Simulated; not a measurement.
Gradients around a point defect in PbF2 with Cl replacing F

Defect: Cl replacing F, neutral cell, 24 atoms; a supercell of PbF2 (space group Pnma) built from a Materials Project structure (computed, not necessarily an observed phase), with the ions relaxed around the defect (PBE).

Space group Cm (No. 8); a = 12.8162, b = 7.7593, c = 9.9899 Å, β = 129.90°.

| site | Wyckoff | site symmetry | x | y | z |
| --- | --- | --- | --- | --- | --- |
| Pb1 | 4b | 1 | 0.3011 | 0.2507 | 0.1086 |
| Pb3 | 2a | m | 0.9612 | 0.0000 | 0.9276 |
| Pb4 | 2a | m | 0.4498 | 0.0000 | 0.8843 |
| Pb5 | 4b | 1 | 0.6870 | 0.7387 | 0.3751 |
| Pb7 | 2a | m | 0.0753 | 0.0000 | 0.6069 |
| Pb8 | 2a | m | 0.0567 | 0.5000 | 0.5975 |
| F9 | 4b | 1 | 0.5623 | 0.2432 | 0.8581 |
| F11 | 2a | m | 0.6884 | 0.0000 | 0.1616 |
| F12 | 2a | m | 0.2009 | 0.0000 | 0.1823 |
| F13 | 4b | 1 | 0.2144 | 0.2450 | 0.6497 |
| F15 | 2a | m | 0.0203 | 0.0000 | 0.3162 |
| F16 | 2a | m | 0.5307 | 0.0000 | 0.3369 |
| Cl | 2a | m | 0.8494 | 0.0000 | 0.5875 |
| F18 | 2a | m | 0.8372 | 0.5000 | 0.5628 |
| F19 | 4b | 1 | 0.9148 | 0.7466 | 0.4313 |
| F21 | 2a | m | 0.2599 | 0.0000 | 0.9308 |
| F22 | 2a | m | 0.2691 | 0.5000 | 0.9324 |
| F23 | 4b | 1 | 0.4710 | 0.7633 | 0.0638 |

One atom of each set is listed; the run and its k-mesh use a cell of 24 atoms with edges of 8.59, 9.99, 7.49 Å.

All values are calculated (DFT, PBE, plane waves and PAW, scalar-relativistic, 420 eV cutoff, Γ-centred 3×3×3 k-points, Fermi–Dirac smearing 0.01 eV), not measured.

V_zz is the principal component of the electric field gradient with the largest magnitude, η = (V_xx − V_yy)/V_zz and C_Q = eQV_zz/h.

Moments used: Q(35Cl) = -81.12 mb. A dash for C_Q marks nuclei without such a moment.

The last gradient column comes from a run on the pure host: its own cell of 12 atoms at the same lattice, PBE, 4×7×4 k-points, ions relaxed with PBE. Small differences can come from the two k-meshes. Its pressure is 3 GPa.

**Question.** List the sites by distance from the defect with their parameters.

**Answer.** The run is not spin-polarised.

```
site  atoms alike  distance (Å)  V_zz (10²¹ V/m²)     η  C_Q (MHz)  V_zz (η) in the pure host
  Cl            1          0.00              3.27  0.20      -6.42             F -1.89 (0.60)
 Pb5            2          2.70            -14.06  0.67          –               -3.86 (0.62)
 Pb3            1          2.71             -9.79  0.43          –               -3.86 (0.62)
 Pb7            1          2.77             -7.34  0.85          –               -3.86 (0.62)
 F13            2          2.94             -1.05  0.56          –               -0.86 (0.95)
 F19            2          2.95              2.21  0.97          –               -1.89 (0.60)
  F9            2          3.04              1.90  0.51          –               -0.86 (0.95)
 F16            1          3.14              1.31  0.87          –               -0.86 (0.95)
 F11            1          3.33             -0.61  0.20          –               -0.86 (0.95)
 F12            1          4.61             -0.85  0.21          –               -0.86 (0.95)
 Pb1            2          4.82             -6.94  0.59          –               -3.86 (0.62)
```

The nearest sites are listed, then the nearest (where missing) and the farthest of each element: 11 of 18 sites, with |V_zz| up to 7.84 on the others.

Against the pure host, among the host's own atoms, the gradient tensor moves most on Pb5 at 2.70 Å, by 12.33 along its most changed direction (V_zz from -3.86 to -14.06); on Pb1, the farthest listed (4.82 Å), it moves by 4.52. On Pb7, F19, F9 and F16 the largest value lies along another axis than in the host, so the two V_zz can't be compared directly.

The impurity has 4 Pb at 2.70–2.77 Å.

The defect repeats with the cell of 24 atoms, so it feels its images. F12 and Pb1 lie about as near to a second image as to the first, so V_zz and η there (zeros too) aren't those beside a lone defect. The relaxation keeps the site symmetry m of the start, so the impurity can move only within its mirror plane; a start off the site could end lower. Spin–orbit coupling is left out, which by the program's warning shifts gradients at and beside heavy atoms such as Pb by some per cent, and by up to a factor of two. The cell keeps the host's lattice, and with the defect in it the PBE pressure is 7 GPa. Where η is near 1 the sign of V_zz means little.

The relaxation (6 steps) took 5.3 min of wall time (5.3 min of CPU time) and 1.1 GiB at its peak, on 1 thread of Intel Xeon Platinum 8375C CPU @ 2.90GHz (Ice Lake) (x86_64; 48 cores open to the job, memory cap 3.0 GiB, no GPU), a shared host with a load of 0.8 a core.
